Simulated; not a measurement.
# Ti2C under changes of volume

One of the cells (13.194 Å³/atom); the others are scaled copies at fixed shape and fractional positions:

```xyz
3
Lattice="1.5407 0.8895 4.8138 -1.5407 0.8895 4.8138 0.0000 -1.7790 4.8138" Properties=species:S:1:pos:R:3 pbc="T T T"
Ti    0.0000    0.0000   10.8960
Ti    0.0000    0.0000    3.5453
C     0.0000    0.0000    7.2207
```

The cell comes from a database or a generator and needn't be the stable form of this composition.

```yaml
Program: an electronic-structure code
Functional: r2SCAN
Potentials_or_basis: all-electron LAPW, scalar-relativistic
Cutoff: 297 eV (chosen from the basis error)
Basis_error_allowed: 0.002 eV/atom
k_mesh: 10 × 10 × 10
Occupations: fermi-dirac, width 0.05 eV
Spin: no spin polarisation
```

```csv
volume (Å³/atom),energy over the lowest point (meV/atom),pressure (GPa),largest force (eV/Å)
12.403,?,?,?
12.667,11.66,8.0,0.392
12.931,2.37,3.5,0.148
13.194,0.00,-0.5,0.077
13.458,3.92,-4.1,0.285
13.722,13.52,-7.4,0.478
13.986,28.26,-10.4,0.656
```

Problem. What does the run at 12.403 Å³/atom give?

Solution. Energy over the lowest point 28.64 meV/atom; pressure 12.9 GPa; largest force 0.655 eV/Å.

Worked out: A Birch-Murnaghan fit of order 3 (a polynomial in V^(-2/3)) to the other rows has its minimum at 13.16 Å³/atom with B0 = V·E''(V) = 193 GPa and B' = 4.0 at fixed shape and positions, which overstates the stiffness. It gives 28.65 meV/atom at 12.403 Å³/atom, against the run's 28.64, and -dE/dV = 12.8 GPa, against 12.9.

Energies are extrapolated to zero smearing.

The runs don't all hold the same shells in valence.

Time and hardware: 7 timed runs behind this (r2SCAN single point; inputs of 3 atoms) took 19 to 23 s of wall time each (median 22 s), on 2 threads of Arm Neoverse V1. Launch command: `dft run input.yaml --threads 2 --pin off --max-ram 8192MiB --backend cpu --events-out ev --progress --plain --runs-dir out`. The hosts were shared, so the times are rough. The program was a development build.
